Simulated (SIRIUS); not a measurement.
Crystal: BeSe.

```
Se Be
1.0
     0.00000    2.53500    2.53500
     2.53500    0.00000    2.53500
     2.53500    2.53500    0.00000
Se Be
1 1
Cartesian
  3.8025 3.8025 3.8025
  0.0000 0.0000 0.0000
```

Base run:

```yaml
Program: SIRIUS 7.12.0
Functional: PBE
Potentials_or_basis: all-electron FP-LAPW
Cutoff: 184 eV
Basis: apw+lo standard
k_mesh: 9 × 9 × 9
Occupations: fermi-dirac, width 0.05 eV
Spin: no spin polarisation
```

Its results: band gap on the k mesh 2.62 eV, indirect (least direct gap 4.70 eV).

Task: The run is repeated on the same cell with these changes: spin from no spin polarisation to spin-orbit coupling, no magnetisation; reference energy of the basis from 0.18 Ha to 0.19 Ha. What comes out?

Result: Band gap on the k mesh 2.33 eV, indirect (least direct gap 4.41 eV).

Caveats: the mesh misses the band edges, which the band path finds closer together; spin-orbit coupling enters by second variation, whose total energy isn't converged in the number of states and isn't listed, and the forces lack its term (some runs).

Wall-clock times with 2 atoms in the input: PBE band structure, 40 s; PBE band structure with spin-orbit coupling, 78 s. They ran on one thread of Arm Neoverse V2. The times give a sense of scale, and aren't a controlled comparison. The hosts were shared with other jobs, which can slow a run.
